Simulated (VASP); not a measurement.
B2W:

```
CELL_PARAMETERS angstrom
3.02000 0.00000 0.00000
-1.51000 2.61540 0.00000
0.00000 0.00000 3.05000
ATOMIC_POSITIONS crystal
W 0.00000 0.00000 0.00000
B 0.66667 0.33333 0.50000
B 0.33333 0.66667 0.50000
```

* Program: VASP 6.6.1
* Task: relaxation of cell and atoms
* Functional: PBEsol
* Potentials or basis: VASP PAW PBE potentials, release 64 (W_sv, B)
* Cutoff: 600 eV
* k mesh: 8 × 8 × 8
* Occupations: fermi-dirac, width 0.05 eV
* Spin: no spin polarisation

At the start: pressure 31.0 GPa; volume 8.03 Å³/atom.

Question: How do energy, volume and symmetry change on relaxing?

Answer: Over 9 steps the energy falls by 79.0 meV/atom and the volume is 8.69 Å³/atom (+8.2 %); space group P6/mmm (No. 191, to 0.05 Å).

The path:
| step | energy change (eV) | largest force (eV/Å) | pressure (GPa) | volume (Å³) |
| --- | --- | --- | --- | --- |
| 1 | 0.0000 | 0.0000 | 30.96 | 24.09 |
| 2 | 0.2715 | 0.0000 | -36.14 | 29.90 |
| 3 | -0.1956 | 0.0000 | -2.61 | 26.20 |
| 4 | -0.1959 | 0.0000 | -1.69 | 26.13 |
| 5 | -0.2257 | 0.0000 | -0.33 | 26.05 |
| 6 | -0.2364 | 0.0000 | 1.35 | 25.96 |
| 7 | -0.2365 | 0.0000 | 1.50 | 25.96 |
| 8 | -0.2355 | 0.0000 | -2.42 | 26.27 |
| 9 | -0.2370 | 0.0000 | -0.02 | 26.07 |

Final structure:
```
CELL_PARAMETERS angstrom
3.02221 0.00000 0.00000
-1.51111 2.61731 0.00000
0.00000 0.00000 3.29638
ATOMIC_POSITIONS crystal
W 0.00000 0.00000 0.00000
B 0.66667 0.33333 0.50000
B 0.33333 0.66667 0.50000
```

Caveat: the PAW data sets were made with another functional, which shifts forces and pressure a little.

The PBEsol cell relaxation behind this (3 atoms in its input) took 1.8 min of wall time on one MPI rank of AMD EPYC 7R13 (Zen 3). The command was `mpirun -np 1 vasp_std > vasp.out`. The host was shared with other jobs, which can slow a run.
